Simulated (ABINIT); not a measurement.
# ZrN (Fm-3m) in ABINIT: a series of runs, part 2 of 2

ABINIT 10.8.3 (patched build). The steps go on from the part before.

**3. Band structure, LDA**

The input, run.abi:

```
ndtset 2

pp_dirpath "./"
pseudos "Zr.hgh, N.hgh"

acell 3*1.0 Angstrom
rprim
     0.0000000000     2.3000000000     2.3000000000
     2.3000000000     0.0000000000     2.3000000000
     2.3000000000     2.3000000000     0.0000000000
ntypat 2
znucl 40 7
natom 2
typat 1 2
xred
     0.5000000000     0.5000000000     0.5000000000
     0.0000000000     0.0000000000     0.0000000000

ecut 1523.837630 eV

ixc 7

occopt 3
tsmear 0.00183747

nstep 100

iomode 3
prtwf 0
prteig 0
prtebands 0
prtden1 1

kptopt1 1
ngkpt1 10 10 10
nshiftk1 1
shiftk1 0.0 0.0 0.0
nband1 9
tolvrs1 1.0e-10

iscf2 -2
getden2 1
nband2 13
nbdbuf2 2
tolwfr2 1.0e-12
kptopt2 -9
ndivsm2 5
prteig2 1
prtvol2 -3
kptbounds2
     0.0000000000     0.0000000000     0.0000000000
     0.5000000000     0.0000000000     0.5000000000
     0.5000000000     0.2500000000     0.7500000000
     0.3750000000     0.3750000000     0.7500000000
     0.0000000000     0.0000000000     0.0000000000
     0.5000000000     0.5000000000     0.5000000000
     0.6250000000     0.2500000000     0.6250000000
     0.5000000000     0.2500000000     0.7500000000
     0.5000000000     0.5000000000     0.5000000000
     0.3750000000     0.3750000000     0.7500000000
```

Potentials or basis: HGH LDA.

The run is started by

```bash
> abinit run.abi > log 2>&1
```

run.abo:

```text
.Version 10.8.3 of ABINIT
 DATASET    1 : space group Fm -3 m (#225); Bravais cF (face-center cubic)
================================================================================
 Values of the parameters that define the memory need for DATASET  1.
     intxc =       0    ionmov =       0      iscf =       7    lmnmax =       7
     lnmax =       7     mgfft =      45  mpssoang =       3    mqgrid =    3001
     natom =       2  nloc_mem =       1    nspden =       1   nspinor =       1
    nsppol =       1      nsym =      48    n1xccc =       0    ntypat =       2
    occopt =       3   xclevel =       1
       mpw =        3302          nfft =       91125          nkpt =          47
================================================================================
================================================================================

 DATASET    2 : space group Fm -3 m (#225); Bravais cF (face-center cubic)
[... 1099 lines left out ...]
 kpt#  87, nband= 13, wtk=  1.00000, kpt=  0.3750  0.3750  0.7500 (reduced coord)
  -0.17903    0.16804    0.18825    0.20905    0.34966    0.49916    0.50672    0.56165
   0.58212    0.74621    0.76617    0.84876    0.93418

== END DATASET(S) ==============================================================
================================================================================

 -outvars: echo values of variables after computation  --------
            acell      1.8897261259E+00  1.8897261259E+00  1.8897261259E+00 Bohr
           etotal1    -1.3171655086E+01
            fcart1    -0.0000000000E+00 -0.0000000000E+00 -0.0000000000E+00
                      -0.0000000000E+00 -0.0000000000E+00 -0.0000000000E+00
            rprim      0.0000000000E+00  2.3000000000E+00  2.3000000000E+00
                       2.3000000000E+00  0.0000000000E+00  2.3000000000E+00
                       2.3000000000E+00  2.3000000000E+00  0.0000000000E+00
           strten1     8.5407589878E-04  8.5407589878E-04  8.5407589878E-04
                       0.0000000000E+00  0.0000000000E+00  0.0000000000E+00
           xangst      2.3000000000E+00  2.3000000000E+00  2.3000000000E+00
                       0.0000000000E+00  0.0000000000E+00  0.0000000000E+00
             xred      5.0000000000E-01  5.0000000000E-01  5.0000000000E-01
                       0.0000000000E+00  0.0000000000E+00  0.0000000000E+00
 Calculation completed.
```

Hardware: 1 thread of Arm Neoverse V2, shared host.

Results:

| Property | Result |
| --- | --- |
| Free energy | -358.4190 eV |
| Band gap on the k mesh | none (metal or under the smearing width) |
| Valence electrons inside the program's atomic spheres | Zr 1.10; N 5.09 |

Levels at the corners of the path, in eV from the Fermi level:
```csv
point,band 2,band 3,band 4,band 5,band 6,band 7
Γ,-2.51,-2.51,-2.51,-0.57,-0.57,-0.57
X,-5.02,-3.55,-3.23,-3.23,3.09,4.40
W,-5.47,-5.06,-5.06,1.00,1.00,4.41
K,-5.67,-5.12,-4.55,-0.73,3.34,3.55
Γ,-2.51,-2.51,-2.51,-0.57,-0.57,-0.57
L,-7.78,-5.74,-5.74,2.90,2.91,2.91
U,-5.67,-5.12,-4.55,-0.73,3.34,3.55
W,-5.47,-5.06,-5.06,1.00,1.00,4.41
L,-7.78,-5.74,-5.74,2.90,2.91,2.91
K,-5.67,-5.12,-4.55,-0.73,3.34,3.55
```

Caveat: the cutoff is too short for stress, so the log's stress isn't used; HGH potentials are hard and often keep d shells in the core, so these values are rough.

**4. Band structure, LDA-PZ, spin-orbit coupling, no magnetisation**

The input, run.abi:

```
# Datasets: ground state, then fixed potential
ndtset 2

# Pseudopotentials
pp_dirpath "./"
pseudos "Zr.LDA_PW-JTH.xml, N.LDA_PW-JTH.xml"

# Structure
acell 6.1466955236 6.1466955236 6.1466955236
rprim
     0.0000000000     0.7071067812     0.7071067812
     0.7071067812     0.0000000000     0.7071067812
     0.7071067812     0.7071067812     0.0000000000
ntypat 2
znucl 40 7
natom 2
typat 1 2
xred
     0.5000000000     0.5000000000     0.5000000000
     0.0000000000     0.0000000000     0.0000000000

# Plane-wave basis
ecut 25.0
pawecutdg 47.0

# Exchange and correlation
ixc 2

# Bands and occupations
occopt 3
tsmear 0.00183747

# Spin
nspinor 2
nspden 1
pawspnorb 1

# SCF cycle
nstep 100

# Output
iomode 3
prtwf 0
prteig 0
prtebands 0
enunit 1
prtden1 1

# Dataset 1
kptopt1 4
ngkpt1 10 10 10
nshiftk1 1
shiftk1 0.0 0.0 0.0
nband1 26
tolvrs1 1.0e-9

# Dataset 2: bands along G-X-W-K-G-L-U-W-L-K
iscf2 -2
getden2 1
nband2 34
nbdbuf2 2
tolwfr2 1.0e-12
kptopt2 -9
ndivsm2 6
prteig2 1
kptbounds2
     0.0000000000     0.0000000000     0.0000000000
     0.5000000000     0.0000000000     0.5000000000
     0.5000000000     0.2500000000     0.7500000000
     0.3750000000     0.3750000000     0.7500000000
     0.0000000000     0.0000000000     0.0000000000
     0.5000000000     0.5000000000     0.5000000000
     0.6250000000     0.2500000000     0.6250000000
     0.5000000000     0.2500000000     0.7500000000
     0.5000000000     0.5000000000     0.5000000000
     0.3750000000     0.3750000000     0.7500000000
```

Potentials or basis: JTH PAW LDA v2.0.

The run is started by

```bash
> abinit run.abi > log 2>&1
```

Hardware: 1 thread of Arm Neoverse V2, shared host.

The run converged. Its results:

- Free energy: -1574.5211 eV
- Band gap on the k mesh: none (metal or under the smearing width)
- Valence electrons inside the program's atomic spheres: Zr 9.07; N 2.56

Levels at the corners of the path, in eV from the Fermi level:
| point | band 12 | band 13 | band 14 | band 15 | band 16 | band 17 | band 18 | band 19 | band 20 | band 21 |
| --- | --- | --- | --- | --- | --- | --- | --- | --- | --- | --- |
| Γ | -2.69 | -2.63 | -2.63 | -2.63 | -2.63 | -0.47 | -0.47 | -0.47 | -0.47 | -0.40 |
| X | -4.57 | -3.49 | -3.49 | -3.21 | -3.21 | -3.10 | -3.10 | 3.30 | 3.30 | 4.41 |
| W | -5.42 | -4.81 | -4.81 | -4.66 | -4.66 | 0.96 | 0.96 | 1.00 | 1.00 | 4.44 |
| K | -5.50 | -4.74 | -4.74 | -4.44 | -4.44 | -0.74 | -0.74 | 3.34 | 3.34 | 3.62 |
| Γ | -2.69 | -2.63 | -2.63 | -2.63 | -2.63 | -0.47 | -0.47 | -0.47 | -0.47 | -0.40 |
| L | -7.65 | -5.67 | -5.67 | -5.66 | -5.66 | 2.93 | 2.93 | 3.01 | 3.01 | 3.06 |
| U | -5.50 | -4.74 | -4.74 | -4.44 | -4.44 | -0.74 | -0.74 | 3.34 | 3.34 | 3.62 |
| W | -5.42 | -4.81 | -4.81 | -4.66 | -4.66 | 0.96 | 0.96 | 1.00 | 1.00 | 4.44 |
| L | -7.65 | -5.67 | -5.67 | -5.66 | -5.66 | 2.93 | 2.93 | 3.01 | 3.01 | 3.06 |
| K | -5.50 | -4.74 | -4.74 | -4.44 | -4.44 | -0.74 | -0.74 | 3.34 | 3.34 | 3.62 |

Caveat: the cutoff is too short for stress, so the log's stress isn't used.

**5. Band structure, PBE**

Changes to run.abi since step 4:

```diff
@@ -5,10 +5,10 @@
 pp_dirpath "./"
-pseudos "Zr.LDA_PW-JTH.xml, N.LDA_PW-JTH.xml"
+pseudos "Zr.upf, N.upf"
 
 # Structure
-acell 6.1466955236 6.1466955236 6.1466955236
+acell 3*1.0
 rprim
-     0.0000000000     0.7071067812     0.7071067812
-     0.7071067812     0.0000000000     0.7071067812
-     0.7071067812     0.7071067812     0.0000000000
+     0.0000000000     4.3463700866     4.3463700866
+     4.3463700866     0.0000000000     4.3463700866
+     4.3463700866     4.3463700866     0.0000000000
 ntypat 2
@@ -22,7 +22,6 @@
 # Plane-wave basis
-ecut 25.0
-pawecutdg 47.0
+ecut 42.0
 
 # Exchange and correlation
-ixc 2
+ixc 11
 
@@ -30,8 +29,3 @@
 occopt 3
-tsmear 0.00183747
-
-# Spin
-nspinor 2
-nspden 1
-pawspnorb 1
+tsmear 0.05 eV
 
@@ -49,3 +43,3 @@
 # Dataset 1
-kptopt1 4
+kptopt1 1
 ngkpt1 10 10 10
@@ -53,4 +47,4 @@
 shiftk1 0.0 0.0 0.0
-nband1 26
-tolvrs1 1.0e-9
+nband1 13
+tolvrs1 1.0e-10
 
@@ -59,3 +53,3 @@
 getden2 1
-nband2 34
+nband2 17
 nbdbuf2 2
@@ -65,2 +59,3 @@
 prteig2 1
+prtvol2 -3
 kptbounds2
```

Potentials or basis: PseudoDojo NC SR PBE v0.5 standard.

The run is started by

```bash
> abinit run.abi > log 2>&1
```

It converged, with:

```yaml
Free_energy: -1663.2517 eV
Pressure: -0.6 GPa
Band_gap_on_the_k_mesh: none (metal or under the smearing width)
Valence_electrons_inside_the_program's_atomic_spheres: Zr 8.42; N 5.19
```

Levels at the corners of the path, in eV from the Fermi level:
```csv
point,band 6,band 7,band 8,band 9,band 10,band 11
Γ,-2.69,-2.69,-2.69,-0.43,-0.43,-0.43
X,-4.62,-3.47,-3.21,-3.21,3.30,4.42
W,-5.44,-4.78,-4.78,0.97,0.97,4.43
K,-5.52,-4.79,-4.48,-0.74,3.32,3.58
Γ,-2.69,-2.69,-2.69,-0.43,-0.43,-0.43
L,-7.66,-5.69,-5.69,2.92,3.00,3.00
U,-5.52,-4.79,-4.48,-0.74,3.32,3.58
W,-5.44,-4.78,-4.78,0.97,0.97,4.43
L,-7.66,-5.69,-5.69,2.92,3.00,3.00
K,-5.52,-4.79,-4.48,-0.74,3.32,3.58
```

**6. Overview**

```tsv
task	level	potentials or basis	spin	cutoff (eV)	fine-grid cutoff	gap on the mesh (eV)
equation of state	BP86+D3(BJ)	JTH PAW PBE v2.0	off	680	1278.94 eV	-
band structure	LDA-PZ	JTH PAW LDA v2.0	SOC, no magnetisation	680	1278.94 eV	none
band structure	PBE	PseudoDojo NC SR PBE v0.5 standard	off	1143	-	none
```

Alike in all rows: cell as given; k mesh 10 × 10 × 10; smearing fermi-dirac 0.05 eV.

Caveats: pressures at fixed basis lie under the slope of the energies (some runs); the PAW data sets were made with another functional, which shifts forces and pressure a little (some runs).

Total energies depend on the potentials used, so only differences within one code and one set of settings carry meaning.
